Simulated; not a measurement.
Input and command of a calculation (plane waves; scalar-relativistic PAW potentials unless the input names others):

```yaml
crystal:
  lattice:
    - [4.4816174733, -2.7741297247, 0.0]
    - [4.4816174733, 2.7741297247, 0.0]
    - [0.0, 0.0, 4.8231913803]
  atoms:
    - { symbol: Si, position: [0.0240883923, 0.3277062065, 0.2753484913] }
    - { symbol: Si, position: [0.9759116077, 0.6722937935, 0.7753484913] }
    - { symbol: Si, position: [0.6722937935, 0.9759116077, 0.2753484913] }
    - { symbol: Si, position: [0.3277062065, 0.0240883923, 0.7753484913] }
    - { symbol: "N", position: [0.0924980861, 0.3412540154, 0.6232530682] }
    - { symbol: "N", position: [0.9075019139, 0.6587459846, 0.1232530682] }
    - { symbol: "N", position: [0.6587459846, 0.9075019139, 0.6232530682] }
    - { symbol: "N", position: [0.3412540154, 0.0924980861, 0.1232530682] }
    - { symbol: O, position: [0.7849479662, 0.2150520338, 0.2187968811] }
    - { symbol: O, position: [0.2150520338, 0.7849479662, 0.7187968811] }
basis:
  ecutwfc: 420
  ecutrho_ratio: 1
kpoints:
  mp_grid: { grid: [6, 6, 6] }
hamiltonian:
  xc: pbe
scf:
  occupations: { method: gaussian, width: 0.02 }
  max_iter: 75
output:
  forces: true
  eigenvalues: true
  stress: true
```

```bash
dft run input.yaml --threads 2 --pin off --max-ram 5120MiB --backend cpu --events-out ev --progress --plain --runs-dir out
```

Abridged log:
```
Pseudopotentials: kind: paw
Pseudopotential: Si, paw, valence charge 4, recommended cutoff 420 eV (normal)
Pseudopotential: N, paw, valence charge 5, recommended cutoff 420 eV (normal)
Pseudopotential: O, paw, valence charge 6, recommended cutoff 420 eV (normal)
Functional definition: PBE
Crystal: 10 atoms, lattice volume = 119.930 Å³
Basis set: ecut = 420 eV, 2331 PW (Γ), exchange–correlation on 60×60×60 points (8 copies of the dense FFT grid, shifted against one another)
Bands: 34, of which v1, the nominal top of the filled ones, is band 24 counted from 1 (23 counted from 0)
Symmetry: 4 space group operations
Space group: Cmc21 (ITA 36), of the structure as read, at distance tolerance 4.9e-5 Å
k-points: 52 of 216 (time reversal used)
Initial density: superposition of atomic densities (neutral atoms: chi_scale 0, normalization atom), corrected by the library's trained network
Initial wavefunctions: pseudopotential atomic-orbital guess
Functional: x = pbe(κ = 0.804, μ = 0.21951497), c = pbe(β = 0.06672455)
SCF iter   1: F=—  HF=-5226.244682 eV  |F-HF|=—  |Δ(HF+E_count)|=         —  Δρ=5.03e-3  dr2=1.91e-2  ethr=1.77e-3  ⟨swp⟩=7.4  Hψ=9630  notcnv=0  defer=4
SCF iter   2: F=—  HF=-5226.243234 eV  |F-HF|=—  |Δ(HF+E_count)|=   1.45e-3  Δρ=1.77e-3  dr2=1.44e-3  ethr=3.97e-5  ⟨swp⟩=2.9  Hψ=3888  notcnv=0  defer=180
SCF iter   3: F=—  HF=-5226.244040 eV  |F-HF|=—  |Δ(HF+E_count)|=   8.05e-4  Δρ=8.74e-4  dr2=3.85e-4  ethr=2.99e-6  ⟨swp⟩=2.5  Hψ=2727  notcnv=0  defer=128
automatic band count: iteration 3 solves 33 bands in place of 34: the levels show a gap, and the empty bands left out lie too high to hold charge; the band table lists the bands solved (type scf.n_extra_bands for more)
SCF iter   4: F=—  HF=-5226.244556 eV  |F-HF|=—  |Δ(HF+E_count)|=   5.17e-4  Δρ=3.89e-4  dr2=1.07e-4  ethr=8.02e-7  ⟨swp⟩=2.0  Hψ=2835  notcnv=0  defer=128
SCF iter   5: F=—  HF=-5226.244600 eV  |F-HF|=—  |Δ(HF+E_count)|=   4.33e-5  Δρ=6.25e-5  dr2=7.76e-6  ethr=2.22e-7  ⟨swp⟩=2.0  Hψ=2836  notcnv=0  defer=128
SCF iter   6: F=—  HF=-5226.246067 eV  |F-HF|=—  |Δ(HF+E_count)|=   1.47e-3  Δρ=4.72e-5  dr2=1.43e-6  ethr=1.62e-8  ⟨swp⟩=3.0  Hψ=3750  notcnv=0  defer=128
SCF iter   7: F=—  HF=-5226.246069 eV  |F-HF|=—  |Δ(HF+E_count)|=   1.65e-6  Δρ=1.68e-5  dr2=1.67e-7  ethr=2.99e-9  ⟨swp⟩=2.9  Hψ=3155  notcnv=0  defer=128
SCF iter   8: F=-5226.246069 eV  HF=-5226.246069 eV  |F-HF|=1.50e-8  |Δ(HF+E_count)|=   3.40e-7  Δρ=4.54e-6  dr2=1.62e-8  ethr=2.08e-10  ⟨swp⟩=10.1  Hψ=7701  notcnv=0
SCF 1 converged in 8 iterations: F = -5226.246069 eV  dr2 = 1.62e-8
SCF converged after 8 iterations
Free energy (F): -5226.246069 eV
Harris-Foulkes:  -5226.246069 eV  (|F-HF|=1.50e-8)
Internal energy: -5226.246069 eV  (E = F + TS)
E sigma→0 (E₀):  -5226.246069 eV
Fermi energy:    7.776222 eV
--- Forces (eV/Å), atoms counted from 1 ---
  atom   1  Si    -0.00809211    -0.00007117    -0.00668083
  atom   2  Si     0.00809211     0.00007117    -0.00668083
  atom   3  Si     0.00809211    -0.00007117    -0.00668083
  atom   4  Si    -0.00809211     0.00007117    -0.00668083
  atom   5  N      0.01162984     0.05472689    -0.08100094
  atom   6  N     -0.01162984    -0.05472689    -0.08100094
  atom   7  N     -0.01162984     0.05472689    -0.08100094
  atom   8  N      0.01162984    -0.05472689    -0.08100094
  atom   9  O      0.00000000    -0.07719025     0.17577924
  atom  10  O      0.00000000     0.07719025     0.17577924
--- Stress (GPa, compression-positive) ---
        0.482431       0.000000       0.000000
        0.000000      -0.283280       0.000000
        0.000000       0.000000       3.851916
  P = ⅓ Tr σ = 1.3504 GPa (13.504 kbar)
```

Problem. What should be changed?

Solution. The fault is a density cutoff too low for products of the waves, which reach up to 4 times the waves' cutoff (basis.ecutrho_ratio: not typed → 1, the first being the value of the sound run). Setting it back cures it. The log, from which this was withheld above, says: «Warning: basis.ecutrho_ratio = 1 (ecutrho = 420 eV) is below the records' recommended 1680 eV» «settings of this run that can trade accuracy for cost: basis.ecutrho_ratio < 4. Do not mix this run's numbers with those of runs without the same settings; the input reference describes each key» The run converged all the same, with an energy at zero smearing 97.18 meV/atom below the reference's, pressure 1.35 GPa, largest force 0.192 eV/Å, gap on the mesh 4.97 eV, so convergence alone doesn't show that an input is right. A reference run on usual settings, whose relaxation ended at this geometry, converged, and the end of its own relaxation has pressure 1.98 GPa, largest force 0.003 eV/Å, gap on the mesh 5.03 eV (its cell was held, or driven to that pressure on purpose).

The run took 21 s on 2 threads of Intel(R) Xeon(R) Processor @ 2.50GHz (Skylake/Cascade Lake), on a shared host, peak memory 0.43 GiB.